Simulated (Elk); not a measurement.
## Density of states of PrSb

```cif
data_structure
_symmetry_space_group_name_H-M 'Fm-3m'
_symmetry_Int_Tables_number 225
_cell_length_a 6.3610
_cell_length_b 6.3610
_cell_length_c 6.3610
_cell_angle_alpha 90.000
_cell_angle_beta 90.000
_cell_angle_gamma 90.000
_cell_volume 257.38
loop_
_atom_site_label
_atom_site_type_symbol
_atom_site_symmetry_multiplicity
_atom_site_Wyckoff_symbol
_atom_site_fract_x
_atom_site_fract_y
_atom_site_fract_z
_atom_site_occupancy
Pr1 Pr 4 a 0.00000 0.00000 0.00000 1
Sb1 Sb 4 b 0.50000 0.00000 0.00000 1
```

The runs use the primitive cell with vectors (0.000, 3.180, 3.180), (3.180, 0.000, 3.180), (3.180, 3.180, 0.000) Å, to which the k mesh refers.

The geometry is COD entry 1537611, unchecked; take it as a test cell.

Semilocal functionals without a Hubbard term describe localised f shells poorly; where the shell is localised, the real material differs.

Runs of this kind can end on a higher state of the open shell or of the magnetic order, so this needn't be the ground state of the method.

No spin–orbit coupling, which matters for the heavy atoms here.

Computed with DFT, PBE, all-electron APW+lo, Dirac cores, scalar-relativistic bands in Elk 11.2.3 with local patches.

Numerical set-up: a Γ-centred 8×8×8 k mesh, Fermi–Dirac smearing of 0.0816 eV, R·Kmax = 8 on the mean sphere radius, lmax = 10, spin-polarised from start moments Pr1 up, ending with a cell moment of 2.00 μB; no run of a second program bears this one out, and levels, gaps and moments can depend on Elk's basis and start.

States per eV and cell, averaged over 0.4 eV, from -9.4 to 5.9 eV, with energies (bin centres) from the Fermi level; empty bins are left out. The partial columns, the largest 4 alone, are parts inside the muffin-tin spheres by angular momentum, or the part between the spheres (interstitial), summed over atoms of an element and both spins.

```csv
E (eV),spin-up,spin-down,Pr f,interstitial,Pr d,Sb p
-9.3,0.02,0.02,0.00,0.01,0.00,0.00
-8.9,0.14,0.15,0.00,0.10,0.00,0.00
-8.5,0.75,0.86,0.00,0.48,0.03,0.00
-8.1,1.36,1.32,0.01,0.75,0.05,0.00
-7.7,0.33,0.24,0.00,0.15,0.01,0.00
-3.5,0.04,0.02,0.00,0.04,0.00,0.02
-3.1,0.32,0.23,0.00,0.32,0.03,0.15
-2.7,0.79,0.70,0.02,0.84,0.10,0.42
-2.3,0.86,0.90,0.03,0.97,0.12,0.52
-2.0,0.73,0.57,0.03,0.69,0.10,0.40
-1.6,2.11,1.66,0.13,1.78,0.51,1.21
-1.2,2.08,2.21,0.31,1.92,0.55,1.37
-0.8,0.79,1.08,0.29,0.77,0.18,0.58
-0.4,0.61,0.38,0.51,0.25,0.07,0.15
0.0,10.54,0.06,9.86,0.52,0.13,0.04
0.4,6.63,0.15,6.10,0.40,0.16,0.08
0.7,0.49,0.74,0.67,0.32,0.15,0.06
1.1,0.33,6.13,5.49,0.62,0.24,0.06
1.5,0.54,10.23,9.64,0.68,0.32,0.07
1.9,0.67,1.48,1.21,0.44,0.37,0.08
2.3,0.91,0.87,0.38,0.62,0.61,0.10
2.7,0.97,1.01,0.25,0.73,0.80,0.10
3.1,1.57,1.04,0.17,0.95,1.23,0.11
3.4,1.66,1.60,0.14,1.16,1.62,0.14
3.8,1.50,1.68,0.09,1.11,1.61,0.17
4.2,1.19,1.49,0.06,0.90,1.34,0.18
4.6,1.09,1.26,0.06,0.83,1.06,0.18
5.0,1.01,1.21,0.06,0.87,0.84,0.15
5.4,0.80,0.97,0.04,0.74,0.60,0.11
5.8,0.70,0.85,0.04,0.71,0.44,0.11
```

(1) Which of the resolved shells contributes most within 0.3 eV of the Fermi level?

(2) Where is the centre of the filled Pr f states between -15 eV and the top of the filled states?

## Answers

(1) Pr f, with 93 % of all states there; Pr d follows with 1 %.

(2) -0.31 eV from the Fermi level.

Timing: the Elk run behind this (2 atoms in its input) took 3.6 min on one thread of Arm Neoverse V2. Launch command: `OMP_NUM_THREADS=1 elk`. The host was shared with other jobs, which can slow a run.
